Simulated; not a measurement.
**AlBW: settings compared**

Launch command:

```bash
dft run input.yaml --threads 1 --pin off --max-ram 2560MiB --backend cpu --events-out ev --progress --plain --runs-dir out
```

Input:

```yaml
crystal:
  lattice:
    - [3.231279, 0.0, 0.0]
    - [1.61564, -7.017405, 0.0]
    - [0.0, 0.0, -3.130756]
  atoms:
    - { symbol: W, position: [0.91002, 0.17996, 0.75] }
    - { symbol: W, position: [0.08998, 0.82004, 0.25] }
    - { symbol: Al, position: [0.30058, 0.39884, 0.25] }
    - { symbol: Al, position: [0.69942, 0.60116, 0.75] }
    - { symbol: B, position: [0.4645, 0.071, 0.25] }
    - { symbol: B, position: [0.5355, 0.929, 0.75] }
  symmetry: { tolerance: 0.0003 }
kpoints:
  mp_grid: { grid: [6, 6, 6], shift: [0, 0, 0] }
magnetization:
  spin_polarized: false
scf:
  occupations: { method: fermi_dirac }
hamiltonian:
  pseudopotentials: { kind: paw }
  xc: r2scan
basis:
  ecutwfc: 500
output:
  forces: true
  stress: true
  eigenvalues: true
```

Origin of the cell: a database entry, scaled a little.

The smearing width isn't typed, so it takes its default of 0.1 eV.

Output of this run (shortened):

```
SCF iter   1: F=—  HF=-22190.372525 eV  Δρ=8.62e-3  dr2=6.83e-2  dr2_τ=3.23e-1
SCF iter   2: F=—  HF=-22190.464158 eV  Δρ=4.33e-3  dr2=1.06e-2  dr2_τ=9.28e-4
SCF iter   3: F=—  HF=-22190.464410 eV  Δρ=1.51e-3  dr2=1.35e-3  dr2_τ=1.01e-4
SCF iter   4: F=—  HF=-22190.464354 eV  Δρ=2.86e-4  dr2=7.12e-5  dr2_τ=2.22e-6
SCF iter   5: F=—  HF=-22190.464344 eV  Δρ=3.65e-5  dr2=7.18e-7  dr2_τ=1.43e-7
SCF iter   6: F=-22190.464344 eV  HF=-22190.464344 eV  Δρ=1.01e-5  dr2=4.90e-8  dr2_τ=1.59e-9
SCF 1 converged in 6 iterations: F = -22190.464344 eV  dr2 = 4.90e-8
SCF converged after 6 iterations
Free energy (F): -22190.464344 eV
Harris-Foulkes:  -22190.464344 eV  (|F-HF|=3.10e-9)
Internal energy: -22190.430137 eV  (E = F + TS)
E sigma→0 (E₀):  -22190.447241 eV
Entropy (-TS):   -0.034207 eV (-5.701 meV/atom)
Fermi energy:    16.425259 eV
--- Per-component energies (eV) ---
  E_band       = -259.916116
  E_kinetic    = 1053.290457
  E_local      = -2452.758128  (includes V_loc(G=0)·N_el)
  E_nonlocal   = 42.939912
  E_hartree    = 1006.847733
  E_xc         = -637.925544
  E_vxc        = -670.182395  (∫ρ·V_xc dr)
  E_paw        = -18293.749923  (= ΣΔE_a)
  E_vpaw       = -280.535637  (= ΣTr[D̂ρ^β])
  E_aug_tail   = -0.000098  (compensation charges beyond the density's cutoff)
  E_vtau       = 33.638140  (kinetic-family band-sum trace: ∫τ·v_τ [+ j·A + Jᵃ·Aᵃ] dr)
  E_ewald      = -2907.741549
  E_core_change = -1.332998  (= ΣΔE_core)
  E_smearing   = -0.034207  (= −TS)
  Σ components = -22190.464344   (vs F -22190.464344, Δ=0.00e0)
--- Forces (eV/Å), atoms counted from 1 ---
  atom   1  W     -0.000000     0.106378     0.000000
  atom   2  W      0.000000    -0.106378     0.000000
  atom   3  Al     0.000000    -0.040739     0.000000
  atom   4  Al    -0.000000     0.040739     0.000000
  atom   5  B     -0.000000     0.279822     0.000000
  atom   6  B      0.000000    -0.279822     0.000000
  max |Σ_I F_I| component: 5.55e-17 eV/Å
--- Stress (GPa, compression-positive) ---
       -6.073143       0.000000       0.000000
        0.000000      -6.181004       0.000000
        0.000000       0.000000      -6.098512
  P = ⅓ Tr σ = -6.1176 GPa (-61.176 kbar)
```

The same input was run again with these changes:

1. `kpoints.mp_grid.grid` [6, 6, 6] → [8, 8, 8]; `accuracy` default → high
2. `hamiltonian.dispersion` default → d3bjatm
3. `scf.n_extra_bands` default → 8; `accuracy` default → medium
4. `hamiltonian.hubbard` default → { sites: [{ species: Al, l: f, u_eff: 4.0 }] }; `scf.max_iter` default → 60

| run | end | SCF iterations | P (GPa) | max force component (eV/Å) | gap on mesh (eV) | moment (μB) | ΔE(σ→0) (meV/atom) |
| --- | --- | --- | --- | --- | --- | --- | --- |
| base | converged | 6 | -6.12 | 0.280 | none | – | 0 |
| 1 | converged | 9 | -6.15 | 0.319 | none | – | 0.78 |
| 2 | converged | 6 | -7.95 | 0.280 | none | – | – |
| 3 | converged | 6 | -6.12 | 0.280 | none | – | 0.00 |
| 4 | input refused | 0 | – | – | – | – | – |

Energies are compared only where functional, datasets, charge and starting cell are the same.

Caveats of the base run: no moments, though an odd count or open d shells may carry them; no spin-orbit coupling, though heavy elements are present; the k mesh is coarse if the cell is a metal.

The base run took 7.2 s of wall time on 1 CPU thread(s) of a shared host, from the program's own first density.
